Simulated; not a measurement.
All cells below were computed with r2SCAN (plane-wave PAW, no spin polarisation, atoms fixed as given).

**Question.** Rank them by pressure, from most stretched to most compressed.
A.
BaTiO3 (500 eV, 7×6×3 mesh on the cell that ran, as a rule the primitive one, fermi-dirac 0.1 eV)
Space group Amm2 (No. 38). a = 3.974 Å, b = 5.662 Å, c = 5.682 Å, α = 90.00°, β = 90.00°, γ = 90.00°
```json
{"atom": "Ba", "site": "2a", "symmetry": "mm2", "x": "0.0000", "y": "0.0000", "z": "0.0000"}
{"atom": "Ti", "site": "2b", "symmetry": "mm2", "x": "0.5000", "y": "0.0000", "z": "0.4830"}
{"atom": "O", "site": "2a", "symmetry": "mm2", "x": "0.0000", "y": "0.0000", "z": "0.5110"}
{"atom": "O", "site": "4e", "symmetry": "m..", "x": "0.5000", "y": "0.2439", "z": "0.2516"}
```
B.
KLuP2 (500 eV, 8×8×8 mesh on the cell that ran, as a rule the primitive one, methfessel-paxton 0.103 eV)
```cif
data_structure
_symmetry_space_group_name_H-M 'R-3m:H'
_symmetry_Int_Tables_number 166
_cell_length_a 3.8981
_cell_length_b 3.8981
_cell_length_c 21.5893
_cell_angle_alpha 90.000
_cell_angle_beta 90.000
_cell_angle_gamma 120.000
_cell_volume 284.11
loop_
_atom_site_label
_atom_site_type_symbol
_atom_site_symmetry_multiplicity
_atom_site_Wyckoff_symbol
_atom_site_fract_x
_atom_site_fract_y
_atom_site_fract_z
_atom_site_occupancy
Lu1 Lu 3 b 0.66667 0.33333 0.83333 1
K1 K 3 a 0.00000 0.00000 0.00000 1
P1 P 6 c 0.33333 0.66667 0.90036 1
```
C.
Lu2AlB2 (500 eV, 8×8×8 mesh on the cell that ran, as a rule the primitive one, fermi-dirac 0.0234 eV)
Space group Immm (No. 71). a = 3.772 Å, b = 5.337 Å, c = 7.933 Å, α = 90.00°, β = 90.00°, γ = 90.00°
```csv
atom,site,symmetry,x,y,z
Lu,4j,mm2,0.0000,0.5000,0.7889
B,4h,m2m,0.5000,0.7107,0.0000
Al,2a,mmm,0.0000,0.0000,0.0000
```

**Answer.** C (-6.8 GPa), A (0.6 GPa), B (4.9 GPa).

Origins: KLuP2, a known structure type with other elements, at an estimated volume; Lu2AlB2, a known structure type with other elements, at an estimated volume; BaTiO3, a database entry at a rescaled volume. Caveats for one or more cells: many states at the Fermi level without spin polarisation, so a magnetic state may lie lower.

Run times: 3 timed runs behind this (inputs of 4 to 10 atoms) needed 57 s to 1.7 min of wall time each, on one thread (processor not recorded). The program was a development build.
